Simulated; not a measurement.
## KFeF₃ (Pm-3m)

Computed with an electronic-structure code (plane waves, PAW): LDA+U, U_eff = 4.0 eV (Dudarev form) on Fe d, fully localised double counting, collinear spin, scalar-relativistic, 420 eV, PAW set soft_2 (made for PBE), 5×5×5 mesh, Gaussian smearing of 0.05 eV.

```yaml
crystal:
  lattice:
    - [4.11980, 0.00000, 0.00000]
    - [0.00000, 4.11980, 0.00000]
    - [0.00000, 0.00000, 4.11980]
  atoms:
    - { symbol: K, position: [0.50000, 0.50000, 0.50000] }
    - { symbol: Fe, position: [0.00000, 0.00000, 0.00000] }
    - { symbol: F, position: [0.50000, 0.00000, 0.00000] }
    - { symbol: F, position: [0.00000, 0.50000, 0.00000] }
    - { symbol: F, position: [0.00000, 0.00000, 0.50000] }
```

The structure is that of a cell as deposited in COD, unrelaxed.

Cell and atoms stay fixed. Atoms count from 1 in the text and from 0 in parts of the program's output.

Two runs on this cell converged from different starts. The ends of their outputs, energies left out (λ are the eigenvalues of a shell's occupation matrix):

Run A:

```
Magnetization: 4.0000 μB (25.0000 up, 21.0000 down)
Absolute magnetization: 4.0083 μB (∫|ρ↑−ρ↓|, with the PAW one-centre terms)
Per-site moments (μB) at R_I (Å): [(-0.00051, 1.20167), (3.44435, 0.84971), (0.06449, 0.84971), (0.05399, 0.84971), (0.06449, 0.84971)]
Fermi energy:    7.396539 eV
--- Forces (eV/Å), atoms counted from 1 ---
  atom   1  K      0.00000000     0.00000000     0.00000000
  atom   2  Fe     0.00000000     0.00000000     0.00000000
  atom   3  F      0.00000000     0.00000000     0.00000000
  atom   4  F      0.00000000     0.00000000     0.00000000
  atom   5  F      0.00000000     0.00000000     0.00000000
--- Stress (GPa, compression-positive) ---
       -4.794677       0.000000      -1.122803
        0.000000      -3.014408       0.000000
       -1.122803       0.000000      -4.794677
  P = ⅓ Tr σ = -4.2013 GPa (-42.013 kbar)
--- Löwdin populations: 5 sites ---
  site symbol       q [e]    m [muB]
     0      K      8.1949     0.0018
     1     Fe     14.6343     3.7438
     2      F      7.6623     0.0846
     3      F      7.6659     0.0738
     4      F      7.6623     0.0846
--- Occupation matrices: 1 shell (run DFT+U table (all-electron-ortho-atomic); ε = 3.48e-5) ---
  Fe1 d_3D up     Tr n = 4.9888  λ = 0.996 0.996 0.999 0.999 0.999
  Fe1 d_3D dn     Tr n = 1.2324  λ = 0.033 0.035 0.084 0.087 0.993
```

Run B:

```
Magnetization: 2.0000 μB (24.0000 up, 22.0000 down)
Absolute magnetization: 2.5092 μB (∫|ρ↑−ρ↓|, with the PAW one-centre terms)
Per-site moments (μB) at R_I (Å): [(-0.00041, 1.20167), (1.72594, 0.84971), (0.06816, 0.84971), (0.02499, 0.84971), (0.04903, 0.84971)]
Fermi energy:    6.348790 eV
--- Forces (eV/Å), atoms counted from 1 ---
  atom   1  K      0.00000000     0.00000000     0.00000000
  atom   2  Fe     0.00000000     0.00000000     0.00000000
  atom   3  F      0.00000000     0.00000000     0.00000000
  atom   4  F      0.00000000     0.00000000     0.00000000
  atom   5  F      0.00000000     0.00000000     0.00000000
--- Stress (GPa, compression-positive) ---
       -3.296210       0.000000       0.000000
        0.000000      -3.470078       0.000000
        0.000000       0.000000      -6.808180
  P = ⅓ Tr σ = -4.5248 GPa (-45.248 kbar)
--- Löwdin populations: 5 sites ---
  site symbol       q [e]    m [muB]
     0      K      8.1935    -0.0003
     1     Fe     14.6715     1.8032
     2      F      7.6591     0.0866
     3      F      7.6536     0.0391
     4      F      7.6465     0.0655
--- Occupation matrices: 1 shell (run DFT+U table (all-electron-ortho-atomic); ε = 1.74e-3) ---
  Fe1 d_3D up     Tr n = 4.0380  λ = 0.049 0.996 0.996 0.998 0.999
  Fe1 d_3D dn     Tr n = 2.2200  λ = 0.037 0.089 0.099 0.996 0.998
```

Question: Which run lies higher in energy, by how much, and why?

Answer: Run B, by 365.6 meV/atom. Run B has 6 filled d spin orbitals, 2 more of one spin than of the other, a gap of 0.94 eV and a whole-number cell moment of 2 μB, as a collinear insulator must have; run A has 6 d electrons in filled orbitals, 4 of them unpaired, the high-spin filling, a gap of 2.42 eV and a whole-number cell moment of 4 μB, as a collinear insulator must have. On Fe2, N↑ − N↓ is 1.82 in size in run B against 3.76 in run A: with fewer parallel spins, run B lacks part of the exchange energy behind Hund's first rule. With J = 0 the Hubbard energy is (U/2) Σ λ(1 − λ), a penalty on fractional natural occupations. The sums Σ λ(1 − λ) over the cell's shells are 0.24 for run A and 0.27 for run B, which at U/2 = 2.00 eV give 0.48 and 0.54 eV per cell. Of the difference of 1.83 eV per cell, the Hubbard term gives 0.06 eV and all other terms 1.77 eV, so the Hubbard term itself makes little of it, though U shapes both states. The other terms are taken on each state's own density, so they aren't the result of a run without U.

With one Fe ion in the cell, Fe moments can't oppose each other.

In the lower state the fixed cell carries a pressure of -4.2 GPa (the cell is larger than this level of theory would relax to); relaxing would change energies and could change the order of close states.

Run B started from: random orbitals: single harmonics, lower spin (3+3 electrons), moments Fe2 0.30 μB, occupations held until the density converged. Run A started from atoms, default search, moments Fe2 4.00 μB. At this level the cell was started in 11 ways. Run A holds the lowest state found for this cell, which doesn't make it the ground state. The value of U was drawn from a range and not derived for this compound; another value can change gaps, moments and the order of states. A gap on the mesh alone may shrink between mesh points.

Run times: 11 timed runs behind this (inputs of 5 atoms) took 1.5 to 46 s of wall time each (median 10 s), on 4 threads of Arm Neoverse V2. Launch command: `dft run input.yaml --threads 4 --pin off --max-ram 6144MiB --backend cpu --events-out ev --progress --plain --runs-dir out`. The hosts were shared, so the times are rough. The program was a development build.
